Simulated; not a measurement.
# Silicon, diamond under LDA: how the Fermi-Dirac smearing moves the result

How small must the Fermi-Dirac smearing width be for energy and pressure to settle? The geometry was relaxed under LDA beforehand and stays fixed; 7 values are run, from 0.01 to 1.0 eV. Wanted are the values from which on the energy stays within 10 and 1 meV/atom, and the pressure within 0.5 GPa, of the narrowest run. Within the series other settings stay, but some runs also write fields, which adds to their time. Spin polarisation is left out.

Program: an electronic-structure code. Level of theory: DFT LDA, plane waves with PAW, scalar-relativistic. These are calculated values, not measurements.

1 further run of the same task is left out (set aside as unsound or not needed).

## 1. The system as given

The structure is cubic, space group Fd-3m (No. 227). Conventional cell: a = 5.403 Å, b = 5.403 Å, c = 5.403 Å, α = 90.00°, β = 90.00°, γ = 90.00°. Si (site symmetry -43m) has 4 Si at 2.34 Å as nearest neighbours.

Structure file:

```
CELL_PARAMETERS angstrom
0.00000 2.70166 2.70166
2.70166 0.00000 2.70166
2.70166 2.70166 0.00000
ATOMIC_POSITIONS crystal
Si 0.50000 0.50000 0.50000
Si 0.75000 0.75000 0.75000
```

## 2. With a width of 0.01 eV

The run at 0.01 eV.

The input, input.yaml:

```yaml
crystal:
  lattice:
    - [0.0, 2.7016643793, 2.7016643793]
    - [2.7016643793, 0.0, 2.7016643793]
    - [2.7016643793, 2.7016643793, 0.0]
  atoms:
    - { symbol: Si, position: [0.5, 0.5, 0.5] }
    - { symbol: Si, position: [0.75, 0.75, 0.75] }
hamiltonian:
  xc: lda
  pseudopotentials:
    kind: paw
    paw:
      Si: "pseudopotentials/Si.paw"
basis:
  ecutwfc: 420
  fft_grid_basis: typed
kpoints:
  mp_grid: { grid: [10, 10, 10], shift: [0, 0, 0] }
magnetization:
  spin_polarized: false
scf:
  occupations: { method: fermi_dirac, width: 0.01 }
  lower_state_search: "off"
output:
  stress: true
```

On the command line:

```bash
dft run input.yaml --threads 2 --pin off --max-ram 5120MiB --backend cpu --events-out ev --progress --plain --runs-dir out
```

## 3. With a width of 0.03 eV

The run at 0.03 eV.

input.yaml, as its differences from that of step 2:

```diff
@@ -22,3 +22,3 @@
 scf:
-  occupations: { method: fermi_dirac, width: 0.01 }
+  occupations: { method: fermi_dirac, width: 0.03 }
   lower_state_search: "off"
```

## 4. With a width of 0.1 eV

The run at 0.1 eV.

input.yaml, as its differences from that of step 3:

```diff
@@ -22,3 +22,3 @@
 scf:
-  occupations: { method: fermi_dirac, width: 0.03 }
+  occupations: { method: fermi_dirac, width: 0.1 }
   lower_state_search: "off"
```

## 5. With a width of 0.2 eV

The run at 0.2 eV.

input.yaml, as its differences from that of step 4:

```diff
@@ -22,3 +22,3 @@
 scf:
-  occupations: { method: fermi_dirac, width: 0.1 }
+  occupations: { method: fermi_dirac, width: 0.2 }
   lower_state_search: "off"
@@ -26 +26,5 @@
   stress: true
+  write_density: true
+  write_potential: true
+  elf: true
+  volumetric_format: npy
```

## 6. With a width of 0.3 eV

The run at 0.3 eV.

input.yaml, as its differences from that of step 5:

```diff
@@ -22,3 +22,3 @@
 scf:
-  occupations: { method: fermi_dirac, width: 0.2 }
+  occupations: { method: fermi_dirac, width: 0.3 }
   lower_state_search: "off"
@@ -26,5 +26 @@
   stress: true
-  write_density: true
-  write_potential: true
-  elf: true
-  volumetric_format: npy
```

## 7. With a width of 0.6 eV

The run at 0.6 eV.

input.yaml, as its differences from that of step 6:

```diff
@@ -22,3 +22,3 @@
 scf:
-  occupations: { method: fermi_dirac, width: 0.3 }
+  occupations: { method: fermi_dirac, width: 0.6 }
   lower_state_search: "off"
```

## 8. With a width of 1.0 eV

The run at 1.0 eV.

input.yaml, as its differences from that of step 7:

```diff
@@ -22,3 +22,3 @@
 scf:
-  occupations: { method: fermi_dirac, width: 0.6 }
+  occupations: { method: fermi_dirac, width: 1.0 }
   lower_state_search: "off"
```

(Steps that only read results are left out.)

What does the calculation give?

**Answer**, as computed:

| quantity | value |
| --- | --- |
| E(σ → 0) stays within 10 meV/atom of 0.01 eV | up to 0.3 eV |
| E(σ → 0) stays within 1 meV/atom | up to 0.1 eV |
| pressure stays within 0.5 GPa | up to 0.6 eV |
| pressure at 0.01 eV | -0.07 GPa |

What this shows: At 1.0 eV the energy differs by +168.1 meV/atom and the pressure by +2.6 GPa. Over the range F shifts by -441.7 meV/atom, while E(σ → 0) shifts by +168.1. While the width stays far under the gap, it changes nothing.

**Sources of the measured values.**

Silicon, diamond-cubic phase (Si-I, Fd-3m): measured properties

Q: What are the lattice dimensions?
A: X-ray diffraction at room temperature on 99.999% pure silicon compressed in helium gives a zero-pressure volume of 20.021 ± 0.001 Å³ per atom from a Vinet fit [2]. A Birch–Murnaghan fit to the same data gives about 0.01 Å³ less [2], so the choice of equation outweighs the quoted error. EXAFS on a reference crystal gives a Si–Si distance of 2.355 ± 0.003 Å [8]. A static calculation omits zero-point expansion, which enlarges the volume by roughly 0.5%; thermal expansion up to room temperature adds much less.

Q: How stiff is the crystal?
A: Phonon imaging of an undoped [100] platelet at ambient conditions gives C₁₁ = 165.7, C₁₂ = 63.9 and C₄₄ = 79.5 GPa, from a fit that leaves out the undetected fast transverse mode [6]. At 7.75 GPa the constants are 196.9, 104 and 80 GPa [6]. The ambient set implies a bulk modulus near 98 GPa, the usual value. The Vinet fit gives 101.5 ± 0.3 GPa with a pressure derivative of 3.43 ± 0.05 [2]; this derivative is unusually low (about 4.2 is usual), and since the two parameters are correlated, they are best used together. For the third-order combination C₁₁₁ + 2C₁₁₂, phonon imaging gives −1860 GPa, beside −1854 and −1729 GPa quoted from earlier experiments [6].

Q: What is the band gap?
A: The indirect optical gap is 1.1230 ± 0.0023 eV at 293 K, measured by transmittance on a non-irradiated, high-resistivity phosphorus-doped crystal [1]. It is the intercept of a straight line fitted to the square root of the absorption coefficient between 1.2 and 1.3 eV [1], so it still contains phonon and exciton energies. Electron–phonon coupling places the gap below that of a static lattice: zero-point motion lowers it by roughly 0.06 eV, and warming to room temperature by roughly another 0.05 eV.

Q: What other spectroscopic values are there?
A: Second-derivative ellipsometry at room temperature places the E₁ and E₂ critical points at 3.4 and 4.3 eV; the silicon wafer lay under a suboxide layer, and the source assigns both features to the wafer [4]. The refractive index, derived from reflectance, is 3.476 ± 0.014 at 1543 nm and 3.441 ± 0.025 at 2140 nm [3]. At 2504 and 3011 nm it is 3.31 and 3.30, each ± 0.16 [3]; this apparent drop lies within the error and should not be read as dispersion. The Raman line of a silicon substrate beneath ReS₂ lies at 520.7 cm⁻¹ at room temperature [5]. In photoemission from clean p-type Si(100), the Si 2p level lies 98.90 ± 0.05 eV below the valence-band edge, which was found by linear extrapolation [7].

Q: Up to what pressure does this phase persist?
A: On compression in helium at room temperature, diffraction peaks of the β-tin and Imma phases appear at 13.1 GPa, alongside those of the diamond phase [2]. This is an onset on loading, and the equilibrium transition pressure may be lower.

Sources

[1] "Influence of radiation damage on the absorption of near-infrared light in silicon" (2019, arXiv:1905.03874)
[2] "Quasi-hydrostatic equation of state of silicon up to 1 megabar at ambient temperature" (2019, doi:10.1038/s41598-019-51931-1)
[3] "Tunable Optical Coherence Tomography in the Infrared Range Using Visible Photons" (2017, arXiv:1710.02343)
[4] "Investigation of physical and electrical properties of a suboxide layer at Si/Si-hexafluoride interface" (2024, doi:10.1038/s41598-024-63377-1)
[5] "Raman vibrational spectra of bulk to monolayer ReS2 with lower symmetry" (2015, arXiv:1502.02835)
[6] "Equation of State, Stability, Anisotropy and Nonlinear Elasticity of Diamond-Cubic (ZB) Silicon by Phonon Imaging at High Pressure" (2010, arXiv:1007.2730)
[7] "Effects of Annealing Ambient on the Characteristics of LaAlO3 Films Grown by Atomic Layer Deposition" (2017, doi:10.1186/s11671-017-1889-z)
[8] "High resolution scanning tunnelling microscopy and extended x-ray-absorption fine structure study of the (533) silicide structure on Cu(001)" (2013, arXiv:1308.2076)

Cost: 8 timed runs behind this (inputs of 2 atoms) took 0.66 to 0.89 s of wall time each (median 0.7 s), on 2 threads of Arm Neoverse V1. The hosts were shared, and the program was a development build.
